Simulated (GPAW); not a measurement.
A run of GPAW 26.7.0:

Contents of run.py:

```python
from ase import Atoms
from ase.eos import EquationOfState
from ase.io import Trajectory
from ase.units import GPa
from gpaw import GPAW, PW

atoms = Atoms(['Yb', 'S'],
              cell=[[0.0, 2.8385, 2.8385],
                    [2.8385, 0.0, 2.8385],
                    [2.8385, 2.8385, 0.0]],
              scaled_positions=[[0.5, 0.5, 0.5],
                                [0.0, 0.0, 0.0]],
              pbc=True)
atoms.set_initial_magnetic_moments([1.0, 0.0])

traj = Trajectory('eos.traj', 'w')
volumes, energies = [], []
for x in [0.94, 0.96, 0.98, 1.0, 1.02, 1.04, 1.06]:
    a = atoms.copy()
    a.set_cell(atoms.cell * x**(1 / 3), scale_atoms=True)
    calc = GPAW(mode=PW(800),
                xc='MGGA_X_SCAN+MGGA_C_SCAN',
                kpts={'size': (6, 6, 6), 'gamma': True},
                occupations={'name': 'fermi-dirac', 'width': 0.05},
                nbands=29,
                convergence={'density': 1e-05, 'energy': 1e-05},
                maxiter=150,
                txt=f'eos-{x:.2f}.txt')
    a.calc = calc
    energies.append(a.get_potential_energy(force_consistent=True))
    volumes.append(a.get_volume())
    p = -a.get_stress()[:3].mean() / GPa
    calc.write(f'eos-{x:.2f}.gpw')
    traj.write(a)
    print(f'{x:.2f} {volumes[-1]:10.4f} A^3 {energies[-1]:14.6f} eV {p:9.3f} GPa', flush=True)

v0, e0, B = EquationOfState(volumes, energies, eos='birchmurnaghan').fit()
print(f'V0 = {v0:.4f} A^3, E0 = {e0:.6f} eV, B0 = {B / GPa:.2f} GPa')
```

Potentials or basis: GPAW PAW data sets (gpaw-data 1.2.1), pw.

The run is started by

```console
$ OMP_NUM_THREADS=1 python run.py
```

Hardware: 1 thread of Arm Neoverse V2, with other jobs on the host.

How long does it take, and how much memory?

Wall time 27 min on 1 thread of Arm Neoverse V2, with other jobs on the host, peak memory 4.3 GiB. Counts: scf iterations 134, plane waves 2229, bands 29, k points 16.
